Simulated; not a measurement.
**Emptying NbH2 of H**

These are results of DFT PBE, scalar-relativistic, plane waves, PAW, not measurements.

Settings: cutoff 420 eV, Γ-centred mesh 14×14×14 on the computed 3-atom cell, Gaussian smearing of 0.10 eV; no spin polarisation for the host; each changed cell takes a mesh and smearing chosen by its own gap and starts from the host's moments or customary ones, or runs without spin. Cells and atoms are relaxed to the nearest stationary point that keeps the symmetry of their start (forces under 0.02 to 0.04 eV/Å, stress under 0.1 to 0.2 GPa); energies are at zero smearing, without zero-point or thermal terms.

Relaxed NbH2 (gap on the mesh 0 eV):

```
CELL_PARAMETERS angstrom
0.00000 2.27999 2.27999
2.27999 0.00000 2.27999
2.27999 2.27999 0.00000
ATOMIC_POSITIONS crystal
Nb 0.00000 0.00000 0.00000
H 0.25000 0.25000 0.25000
H 0.75000 0.75000 0.75000
```

Cases, by atom numbers of the cell above: (1) atoms 2, 3 removed; (2) atom 3 removed.

The table gives for each case the energy to move one H into half an H2 molecule and the change of the cell.

| case | formula | energy per H (eV) | ΔV (%) | principal strains (%) | space group | gap (eV) |
| --- | --- | --- | --- | --- | --- | --- |
| 1 | Nb | 0.53 | -20.9 | -7.5 -7.5 -7.5 | Fm-3m | 0 |
| 2 | NbH | 0.63 | -7.2 | -2.5 -2.5 -2.5 | F-43m | 0 |

Step by step, from the lower of at most two arrangements at each filling: 1.00 → 0.50 costs 0.63 eV per H; 0.50 → 0.00 costs 0.43 eV per H. Where a step costs less than the one before it, this arrangement lies above the line between its neighbours; others weren't tried.

Emptied cells are the nearest stationary points that keep their symmetry and need not be the stable phases of those compositions.

Time and hardware: 3 of the runs behind this (PBE cell relaxation) took 3.7 to 6.4 s of wall time each, on 2 threads of Arm Neoverse V1. Launch command: `dft run input.yaml --threads 2 --pin off --max-ram 5120MiB --backend cpu --events-out ev --progress --plain --runs-dir out`. The machines were shared with other jobs. The program was a development build.
